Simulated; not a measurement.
**Notes on EuSe**

```
Eu Se
1.0
     0.00000    3.10067    3.10067
     3.10067    0.00000    3.10067
     3.10067    3.10067    0.00000
Eu Se
1 1
Direct
  0.00000 0.00000 0.00000
  0.50000 0.50000 0.50000
```

Single point with PBE0, collinear spin. Cutoff 420 eV, PAW datasets, 5×5×5 Γ-centred k mesh, gaussian filling (width 0.0871 eV).

Magnetic state (reached from a saved solution, and it need not be the lowest): Eu1 up.

- Charges: Bader charges in e: Eu +1.44, Se -1.44. In the mean Eu gives up most and Se takes most.
- Stress: The pressure is 0.3 GPa (compression positive), so with the atoms held at these fractions the cell is close to zero pressure.
- Moments: Eu1 +6.99 μB of spin moment in Bader basins; net size 7.00 μB a cell.
- Electronic structure: The gap on the k mesh is 1.74 eV; the mesh may miss the band edges, so the true gap of this level can be smaller.
- Contacts: Eu–Se at 3.10 Å: least valence density 0.17 e/Å³ and ELF 0.12 there. Both are smooth PAW fields, read partly inside the augmentation spheres.
- Band edges: Within 0.7 eV of the edges, the states project mainly on Eu f (95 %) below the gap and on Eu d (94 %) above it.

Origin: a database entry at a rescaled volume. Caveats: an odd or shifted mesh can miss the band edges, so this level's true gap may be smaller; the exchange threshold is loose for a stress; the SCF threshold is loose for a stress.

Run time: the run behind this (2 atoms in its input) took 84 s of wall time on 2 threads (processor not recorded). The program was a development build.
